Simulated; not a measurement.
From input file to script: RbFeF₃, space group Pm-3m.

```yaml
crystal:
  lattice:
    - [4.220695, 0.0, 0.0]
    - [0.0, 4.220695, 0.0]
    - [0.0, 0.0, 4.220695]
  atoms:
    - { symbol: Rb, position: [0.0, 0.0, 0.0] }
    - { symbol: Fe, position: [0.5, 0.5, 0.5], spin: 2.4 }
    - { symbol: F, position: [0.0, 0.5, 0.5] }
    - { symbol: F, position: [0.5, 0.0, 0.5] }
    - { symbol: F, position: [0.5, 0.5, 0.0] }
magnetization:
  spin_polarized: true
kpoints:
  mp_grid: { kspacing: 0.3 }
hamiltonian:
  xc: pbe
scf:
  occupations: { method: fermi_dirac, width: 0.1 }
basis:
  ecutwfc: "19 Ha"
output:
  forces: true
  stress: true
  eigenvalues: true
```

The program run on that file:
```console
$ dft run input.yaml --threads 1 --pin off --max-ram 3072MiB --backend cpu --events-out ev --progress --plain --runs-dir out
Engine: dft, x86_64-unknown-linux-gnu
Pseudopotentials: kind: paw
Pseudopotential: Rb, paw, valence charge 9, recommended cutoff 420 eV (normal), Rb.paw
Pseudopotential: Fe, paw, valence charge 16, recommended cutoff 420 eV (normal), Fe.paw
Pseudopotential: F, paw, valence charge 7, recommended cutoff 420 eV (normal), F.paw
Functional definition: PBE
  parameter kappa = 0.804
  parameter beta = 0.06672455060314922
  exchange = pbe_x(kappa = kappa, mu = beta*pi^2/3)
  correlation = pbe_c(beta = beta)
Crystal: 5 atoms, lattice volume = 75.189 Å³
Basis set: ecut = 517.016338673772 eV, 2007 PW (Γ), exchange–correlation on 64×64×64 points (8 copies of the dense FFT grid, shifted against one another)
Bands: 30, of which v1, the nominal top of the filled ones, is band 23 counted from 1 (22 counted from 0)
Symmetry: 48 space group operations
Space group: Pm-3m (ITA 221), of the structure as read, at distance tolerance 4.2e-5 Å
Magnetic group: BNS 221.92 (UNI 1594), of the structure as read, at distance tolerance 4.2e-5 Å
k-points: 10 of 125
Non-local potential: Rb, projectors of the file, l = 0: 3, l = 1: 2, l = 2: 2
Non-local potential: Fe, projectors of the file, l = 0: 3, l = 1: 2, l = 2: 3, l = 3: 1
Non-local potential: F, projectors of the file, l = 0: 2, l = 1: 2, l = 2: 1
PAW form: soft (Blöchl's): semilocal exchange-correlation on the pseudo side does not see the compensation charge
PAW one-centre angular grid: Rb, 110 points (default); XC on 64 Gauss nodes
PAW one-centre angular grid: Fe, 590 points (default); XC on 64 Gauss nodes
PAW one-centre angular grid: F, 110 points (default); XC on 64 Gauss nodes
Initial density: superposition of atomic densities (chi_scale 0.1, normalization cell, long waves kept (reshape's long-wave potential 0.00 eV rms))
Starting moments: Σ|m| = 2.4 μB on 1 of 5 sites
Initial wavefunctions: pseudopotential atomic-orbital guess
Functional: x = pbe(κ = 0.804, μ = 0.2195149727645171), c = pbe(β = 0.06672455060314922)
SCF iter   1: F=—  HF=-10182.237389 eV  |F-HF|=—  |Δ(HF+E_count)|=         —  Δρ=1.54e-1 (↑1.51e-1 ↓1.54e-1)  dr2=6.04e1  dr2_m=1.73e-1  M=2.696 μB ∫|m|=2.696 μB  β_m=0.30  ethr=3.10e-3  ⟨swp⟩=6.2  Hψ=2611  notcnv=0
Mixer restart at iter 1: flushing history
preconditioner: auto → Kerker (q_TF=auto, 2.514 Å⁻¹)  [metal: Δε(μ)=0.065 eV  Ē_g=12.196 eV  σ=0.100 eV  W_gap=0.16  n_scr=18 (ndim 8)  ℏωp=25.7 eV  f_vac=0.006  D(μ)=6.24/eV (n_scr^D=80)]
spin=Collinear: Kerker preconditioning applied to the charge; magnetization (m = ρ↑ − ρ↓) channel mixes plain (no charge-response kernel on spin).
SCF iter   2: F=—  HF=-10177.337426 eV  |F-HF|=—  |Δ(HF+E_count)|=    4.90e0  Δρ=8.36e-2 (↑8.36e-2 ↓6.11e-2)  dr2=3.23e0  dr2_m=3.17e0  M=3.999 μB ∫|m|=3.999 μB  β_m=0.32  ethr=3.10e-3  ⟨swp⟩=3.5  Hψ=1536  notcnv=0  defer=19
SCF iter   3: F=—  HF=-10176.571824 eV  |F-HF|=—  |Δ(HF+E_count)|=   7.66e-1  Δρ=5.44e-2 (↑5.44e-2 ↓4.47e-2)  dr2=1.37e0  dr2_m=1.48e0  M=4.000 μB ∫|m|=4.003 μB  β_m=0.62  ethr=3.10e-3  ⟨swp⟩=2.5  Hψ=919  notcnv=0  defer=18
SCF iter   4: F=—  HF=-10176.069733 eV  |F-HF|=—  |Δ(HF+E_count)|=   5.02e-1  Δρ=1.49e-2 (↑6.63e-3 ↓1.49e-2)  dr2=2.18e-1  dr2_m=3.26e-2  M=4.000 μB ∫|m|=4.017 μB  β_m=0.74  ethr=2.98e-3  ⟨swp⟩=3.0  Hψ=1255  notcnv=0  defer=17
SCF iter   5: F=—  HF=-10176.063033 eV  |F-HF|=—  |Δ(HF+E_count)|=   6.70e-3  Δρ=7.11e-3 (↑4.59e-3 ↓7.11e-3)  dr2=7.68e-2  dr2_m=7.75e-3  M=4.000 μB ∫|m|=4.017 μB  β_m=0.81  ethr=4.73e-4  ⟨swp⟩=3.0  Hψ=1130  notcnv=0  defer=14
SCF iter   6: F=—  HF=-10176.048401 eV  |F-HF|=—  |Δ(HF+E_count)|=   1.46e-2  Δρ=1.66e-3 (↑1.25e-3 ↓1.66e-3)  dr2=1.22e-2  dr2_m=2.37e-4  M=4.000 μB ∫|m|=4.015 μB  β_m=0.90  ethr=1.67e-4  ⟨swp⟩=2.1  Hψ=1028  notcnv=0  defer=14
SCF iter   7: F=—  HF=-10176.047177 eV  |F-HF|=—  |Δ(HF+E_count)|=   1.22e-3  Δρ=1.16e-3 (↑1.16e-3 ↓7.80e-4)  dr2=3.09e-3  dr2_m=3.45e-4  M=4.000 μB ∫|m|=4.015 μB  β_m=0.95  ethr=2.65e-5  ⟨swp⟩=2.0  Hψ=901  notcnv=0  defer=14
SCF iter   8: F=—  HF=-10176.045980 eV  |F-HF|=—  |Δ(HF+E_count)|=   1.20e-3  Δρ=5.53e-4 (↑5.53e-4 ↓5.30e-4)  dr2=1.73e-4  dr2_m=1.71e-4  M=4.000 μB ∫|m|=4.015 μB  β_m=0.98  ethr=6.72e-6  ⟨swp⟩=2.4  Hψ=1113  notcnv=0  defer=14
SCF iter   9: F=—  HF=-10176.046046 eV  |F-HF|=—  |Δ(HF+E_count)|=   6.61e-5  Δρ=1.79e-4 (↑1.34e-4 ↓1.79e-4)  dr2=3.92e-5  dr2_m=1.08e-5  M=4.000 μB ∫|m|=4.015 μB  β_m=0.99  ethr=3.76e-7  ⟨swp⟩=2.6  Hψ=1020  notcnv=0  defer=14
SCF iter  10: F=—  HF=-10176.046390 eV  |F-HF|=—  |Δ(HF+E_count)|=   3.44e-4  Δρ=2.01e-5 (↑2.01e-5 ↓1.96e-5)  dr2=8.46e-7  dr2_m=5.32e-8  M=4.000 μB ∫|m|=4.015 μB  β_m=0.99  ethr=8.51e-8  ⟨swp⟩=2.0  Hψ=1035  notcnv=0  defer=14
SCF iter  11: F=—  HF=-10176.046393 eV  |F-HF|=—  |Δ(HF+E_count)|=   2.50e-6  Δρ=6.34e-6 (↑6.34e-6 ↓6.11e-6)  dr2=8.17e-8  dr2_m=3.95e-9  M=4.000 μB ∫|m|=4.015 μB  β_m=1.00  ethr=1.84e-9  ⟨swp⟩=2.0  Hψ=1072  notcnv=0  defer=14
SCF iter  12: F=-10176.046393 eV  HF=-10176.046393 eV  |F-HF|=3.26e-8  |Δ(HF+E_count)|=   2.25e-7  Δρ=2.20e-6 (↑2.02e-6 ↓2.20e-6)  dr2=1.35e-8  dr2_m=6.88e-11  M=4.000 μB ∫|m|=4.015 μB  ethr=1.78e-10  ⟨swp⟩=8.4  Hψ=2731  notcnv=0
SCF 1 converged in 12 iterations: F = -10176.046393 eV  dr2 = 1.35e-8
  greatest PAW one-centre occupation: 1.006 electrons in one spin orbital (limit 2), on the Fe atom at site 1 (counted from 0), in its partial waves of l = 1
Symmetry: 12 space group operations
k-points: 19 of 125
Initial density: read from a saved state, or passed on in memory by an earlier SCF of this step, an earlier step, the calling program or the single point that the run made first
Starting moments: Σ|m| = 2.4 μB on 1 of 5 sites; this step starts from the density that it was given
Initial wavefunctions: those read from a saved state, or passed on in memory by an earlier step or the calling program
iter 1 solved again at ethr=2.93e-11 eV; its pass at ethr=2.17e-6 eV (dr2=1.35e-8 eV) is discarded
SCF iter   1: F=—  HF=-10176.046393 eV  |F-HF|=—  |Δ(HF+E_count)|=         —  Δρ=2.20e-6 (↑2.02e-6 ↓2.20e-6)  dr2=1.35e-8  dr2_m=6.89e-11  M=4.000 μB ∫|m|=4.015 μB  ethr=2.93e-11  ⟨swp⟩=1.0  Hψ=5602  notcnv=0
preconditioner: auto → Kerker (q_TF=auto, 2.514 Å⁻¹)  [metal: Δε(μ)=0.104 eV  Ē_g=14.948 eV  σ=0.100 eV  W_gap=0.24  n_scr=18 (ndim 8)  ℏωp=26.4 eV  f_vac=0.052  D(μ)=4.16/eV (n_scr^D=32)]
spin=Collinear: Kerker preconditioning applied to the charge; magnetization (m = ρ↑ − ρ↓) channel mixes plain (no charge-response kernel on spin).
SCF iter   2: F=—  HF=-10176.050556 eV  |F-HF|=—  |Δ(HF+E_count)|=   4.16e-3  Δρ=6.72e-4 (↑6.72e-4 ↓3.50e-4)  dr2=1.24e-4  dr2_m=9.23e-5  M=4.000 μB ∫|m|=4.014 μB  ethr=2.17e-6  ⟨swp⟩=1.8  Hψ=5625  notcnv=0
SCF iter   3: F=—  HF=-10176.051356 eV  |F-HF|=—  |Δ(HF+E_count)|=   8.01e-4  Δρ=7.83e-5 (↑5.24e-5 ↓7.83e-5)  dr2=3.79e-6  dr2_m=1.59e-7  M=4.000 μB ∫|m|=4.014 μB  ethr=6.62e-7  ⟨swp⟩=1.0  Hψ=3158  notcnv=0
SCF iter   4: F=—  HF=-10176.051356 eV  |F-HF|=—  |Δ(HF+E_count)|=   5.77e-7  Δρ=6.45e-6 (↑6.45e-6 ↓4.33e-6)  dr2=4.10e-8  dr2_m=1.37e-9  M=4.000 μB ∫|m|=4.014 μB  ethr=2.17e-10  ⟨swp⟩=2.0  Hψ=3356  notcnv=0
SCF iter   5: F=-10176.051356 eV  HF=-10176.051356 eV  |F-HF|=1.71e-9  |Δ(HF+E_count)|=   1.10e-8  Δρ=1.13e-6 (↑1.00e-6 ↓1.13e-6)  dr2=1.66e-9  dr2_m=6.53e-11  M=4.000 μB ∫|m|=4.014 μB  ethr=1.13e-10  ⟨swp⟩=1.0  Hψ=2832  notcnv=0
SCF iter   6: F=-10176.051356 eV  HF=-10176.051356 eV  |F-HF|=1.70e-9  |Δ(HF+E_count)|=  1.46e-11  Δρ=1.13e-6 (↑1.00e-6 ↓1.13e-6)  dr2=1.65e-9  dr2_m=6.65e-11  M=4.000 μB ∫|m|=4.014 μB  ethr=3.60e-12  ⟨swp⟩=1.2  Hψ=3469  notcnv=0
SCF 2 converged in 6 iterations: F = -10176.051356 eV  dr2 = 1.65e-9
iter 1 solved again at ethr=3.62e-12 eV; its pass at ethr=3.10e-3 eV (dr2=1.67e-9 eV) is discarded
SCF iter   1: F=—  HF=-10176.051356 eV  |F-HF|=—  |Δ(HF+E_count)|=         —  Δρ=1.13e-6 (↑9.99e-7 ↓1.13e-6)  dr2=1.65e-9  dr2_m=6.66e-11  M=4.000 μB ∫|m|=4.014 μB  β_m=0.30  ethr=3.62e-12  ⟨swp⟩=1.8  Hψ=4366  notcnv=0
preconditioner: auto → Kerker (q_TF=auto, 2.514 Å⁻¹)  [metal: Δε(μ)=0.010 eV  Ē_g=14.945 eV  σ=0.100 eV  W_gap=0.02  n_scr=18 (ndim 8)  ℏωp=26.4 eV  f_vac=0.052  D(μ)=3.57/eV (n_scr^D=26)]
spin=Collinear: Kerker preconditioning applied to the charge; magnetization (m = ρ↑ − ρ↓) channel mixes plain (no charge-response kernel on spin).
SCF iter   2: F=-10176.051356 eV  HF=-10176.051356 eV  |F-HF|=2.80e-10  |Δ(HF+E_count)|=  5.18e-10  Δρ=6.23e-7 (↑3.97e-7 ↓6.23e-7)  dr2=3.54e-10  dr2_m=4.05e-11  M=4.000 μB ∫|m|=4.014 μB  ethr=3.59e-12  ⟨swp⟩=4.0  Hψ=2657  notcnv=0
SCF 3 converged in 2 iterations: F = -10176.051356 eV  dr2 = 3.54e-10
SCF converged after 2 iterations
Magnetization: 4.0000 μB (25.0000 up, 21.0000 down)
Absolute magnetization: 4.0141 μB (∫|ρ↑−ρ↓|, with the PAW one-centre terms)
Spin contamination: 0.0061 ħ² per cell (⟨S²⟩ above its minimum at these occupations)
Per-site moments (μB) at R_I (Å): [(-0.0009390818806015041, 1.2310988480258143), (3.4424558102070817, 0.8705183437500001), (0.08134562928374456, 0.8705183437500001), (0.08134562928374456, 0.8705183437500001), (0.08134562928374534, 0.8705183437500001)]
Free energy (F): -10176.051356 eV
Harris-Foulkes:  -10176.051356 eV  (|F-HF|=2.80e-10)
Internal energy: -10175.939926 eV  (E = F + TS)
E sigma→0 (E₀):  -10175.995641 eV
Entropy (-TS):   -0.111430 eV (-22.286 meV/atom)
Fermi energy:    7.880852 eV
--- Per-component energies (eV) ---
  E_band       = -522.694587
  E_kinetic    = 1149.990298
  E_local      = -5560.962335  (includes V_loc(G=0)·N_el)
  E_nonlocal   = 629.566246
  E_hartree    = 2196.617355
  E_xc         = -483.908572
  E_vxc        = -590.089136  (∫ρ·V_xc dr)
  E_paw        = -4592.996211  (= ΣΔE_a)
  E_vpaw       = -544.435677  (= ΣTr[D̂ρ^β])
  E_aug_tail   = 0.002616  (compensation charges beyond the density's cutoff)
  E_ewald      = -3514.249323
  E_smearing   = -0.111430  (= −TS)
  E_closure    = -0.000000  (closes the sum)
  Σ components = -10176.051356   (vs F -10176.051356, Δ=0.00e0)
--- Forces (eV/Å), atoms counted from 1 ---
  atom   1  Rb     0.00000000     0.00000000    -0.00000000
  atom   2  Fe     0.00000000     0.00000000     0.00000000
  atom   3  F      0.00000000    -0.00000000     0.00000000
  atom   4  F      0.00000000     0.00000000    -0.00000000
  atom   5  F      0.00000000     0.00000000     0.00000000
  max |Σ_I F_I| component: 7.57e-29 eV/Å
--- Stress (GPa, compression-positive) ---
        0.184163       0.106453       0.106453
        0.106453       0.184163       0.106453
        0.106453       0.106453       0.184163
  P = ⅓ Tr σ = 0.1842 GPa (1.842 kbar)
--- Band table (eV; the first three rows and the last of 38) ---
  k-point 0 ↑: bands = ["-82.0333", "-48.3630", "-47.9681", "-47.9681", "-19.0132", "-16.5953", "-16.2457", "-16.2457", "-3.1245", "-3.1153", "-3.1153", "1.0735", "1.0934", "1.0934", "2.5954", "2.5954", "2.6089", "2.8480", "2.8539", "2.8539", "4.0254", "4.5648", "4.5648", "4.5803", "4.5803", "9.2025", "12.9917", "12.9917", "15.3055", "15.8300"]
  k-point 1 ↑: bands = ["-82.0333", "-48.3631", "-47.9683", "-47.9681", "-18.9936", "-16.5790", "-16.2648", "-16.2441", "-3.1234", "-3.0870", "-3.0813", "0.7476", "1.0830", "1.0966", "2.4195", "2.4575", "2.4592", "2.5368", "2.7475", "2.7524", "4.1727", "4.5675", "4.6743", "4.7899", "5.0467", "9.8824", "13.2953", "13.3717", "15.3555", "15.7028"]
  k-point 2 ↑: bands = ["-82.0333", "-48.3632", "-47.9686", "-47.9681", "-18.9612", "-16.5560", "-16.2927", "-16.2416", "-3.1294", "-3.0303", "-3.0243", "0.2623", "1.0845", "1.0983", "2.0544", "2.1646", "2.2310", "2.4375", "2.6365", "2.6389", "4.2827", "4.5693", "4.8757", "5.0768", "5.5379", "11.4552", "13.1019", "13.8349", "15.5262", "15.5529"]
  k-point 18 ↓: bands = ["-77.8415", "-44.0856", "-43.9592", "-43.9592", "-18.9112", "-16.2044", "-16.1605", "-16.1598", "-3.3640", "-3.3579", "-3.3030", "-0.0613", "1.4229", "1.4250", "1.8951", "2.0269", "2.0416", "3.1078", "3.1119", "3.1540", "8.1608", "8.1719", "8.5435", "10.0467", "10.0510", "13.0766", "13.4305", "13.4321", "16.4071", "16.5790"]
```

The script, `rbfef3.py`:
```python
"""Single point of RbFeF3 through the engine session."""

import dft as az

config = {
    "crystal": {
        "lattice": [[4.220695, 0.0, 0.0], [0.0, 4.220695, 0.0], [0.0, 0.0, 4.220695]],
        "atoms": [
            {"symbol": "Rb", "position": [0.0, 0.0, 0.0]},
            {"symbol": "Fe", "position": [0.5, 0.5, 0.5], "spin": 2.4},
            {"symbol": "F", "position": [0.0, 0.5, 0.5]},
            {"symbol": "F", "position": [0.5, 0.0, 0.5]},
            {"symbol": "F", "position": [0.5, 0.5, 0.0]},
        ],
    },
    "magnetization": {"spin_polarized": True},
    "kpoints": {"mp_grid": {"kspacing": 0.3}},
    "hamiltonian": {"xc": "pbe"},
    "scf": {"occupations": {"method": "fermi_dirac", "width": 0.1}},
    "basis": {"ecutwfc": "19 Ha"},
    "output": {"forces": True, "stress": True, "eigenvalues": True},
}

planned = az.Session.from_dict(config).plan(threads=1, pin="off")
out = planned.execute()
data = out.report

energy = data["free_energy_ev"]
print("RbFeF3: {:.6f} eV = {:.6f} Ry = {:.6f} Ha".format(energy, energy / 13.605693, energy / 27.211386))
print("Fermi level {:.4f} eV, {} k-points, {} symmetry operations".format(data["fermi_energy_ev"], data["n_kpoints"], data["n_symmetry_ops"]))

gap = None if "band_edges_ev" not in data else data["band_edges_ev"][1] - data["band_edges_ev"][0]
print("gap on the k mesh:", "withheld (metal, or smearing too wide to tell)" if gap is None else f"{gap:.3f} eV")
print("lowest empty less highest filled band, by band count:", round(data["gap_by_band_count_ev"], 3), "eV")

print("site moments (muB):", [round(m, 2) for m in data["site_moments_mub"]])
print("electrons up, down:", [round(n, 3) for n in data["spin_occupation_sums"]])

used = data["setup"]
print("cutoffs (eV):", used["ecut_ev"], used["ecutrho_ev"], " FFT grid:", used["fft_dense"])
print("cell volume {:.3f} A^3, {} symmetry operations".format(used["cell_volume_ang3"], used["n_sym_ops"]))
```

`python rbfef3.py` gives:
```text
RbFeF3: -10176.051356 eV = -747.925986 Ry = -373.962993 Ha
Fermi level 7.8809 eV, 19 k-points, 12 symmetry operations
gap on the k mesh: withheld (metal, or smearing too wide to tell)
lowest empty less highest filled band, by band count: -0.674 eV
site moments (muB): [-0.0, 3.44, 0.08, 0.08, 0.08]
electrons up, down: [25.0, 21.0]
cutoffs (eV): 517.016338673772 2068.065354695088  FFT grid: [32, 32, 32]
cell volume 75.189 A^3, 12 symmetry operations
```

What to keep in mind:
- Total energies depend on the potentials; only differences at equal settings carry meaning. A total without «per atom» is that of the cell as typed.
- Other magnetic orders than the one started from may lie lower.
- The mesh is modest for a metal, so energies can be off by several to tens of meV an atom and pressures by half a GPa or more; differences at equal mesh fare better.
- Only differences from the Fermi energy are physical; the zero of the scale is a convention.
- A gap by band count of zero or less means overlapping bands, a metal.
- With one magnetic atom the cell can hold only ferromagnetic order.
- Without a Hubbard U or exact exchange, semilocal functionals often make such 3d compounds metallic or too weakly gapped.
- This cell is a computed structure, which may not be the phase found in nature.
- Levels are Kohn-Sham eigenvalues on this mesh, without spin-orbit coupling.
- It ran for 49 s on 1 thread of AMD EPYC 7R43 64-Core Processor (Zen 3) (shared host), peak memory 0.61 GiB.

(Lines on the test bed's own set-up are left out of the output.)
